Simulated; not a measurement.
Take a crystal in which Rh has been replaced by Ir on all its sites, with the cell rescaled by a rough guess (in some cases also distorted within its space group) and nothing relaxed:

```cif
data_structure
_symmetry_space_group_name_H-M 'P 1'
_symmetry_Int_Tables_number 1
_cell_length_a 3.1114
_cell_length_b 3.1114
_cell_length_c 3.1114
_cell_angle_alpha 90.000
_cell_angle_beta 90.000
_cell_angle_gamma 90.000
_cell_volume 30.12
loop_
_atom_site_label
_atom_site_type_symbol
_atom_site_fract_x
_atom_site_fract_y
_atom_site_fract_z
_atom_site_occupancy
Al1 Al 0.00000 0.00000 0.00000 1
Ir1 Ir 0.50000 0.50000 0.50000 1
```

The calculation used DFT PBE, scalar-relativistic, plane waves, PAW.

Plane waves to 420 eV, a k mesh through Γ of 14×14×14 on the computed 2-atom cell and Gaussian smearing (0.10 eV); no spin polarisation.

Question: Will this cell want to expand or contract, and how hard?

Answer: The pressure is -17.3 GPa (positive in compression), so the cell would contract.

Question: Is it a metal on this mesh?

Answer: Yes, a band crosses the Fermi level.

Question: What is its energy against the elements in their standard states?

Answer: -0.845 eV/atom at this unrelaxed geometry, with the elements in the same functional.

Spin-orbit coupling is left out, which matters for the bands of heavy elements.

Timing: 3 timed runs behind this took 1.9 to 8.1 s of wall time each, on 1 to 2 threads (processor not recorded). Of these: PBE single point, 2.9 s on one thread. The program was a development build.
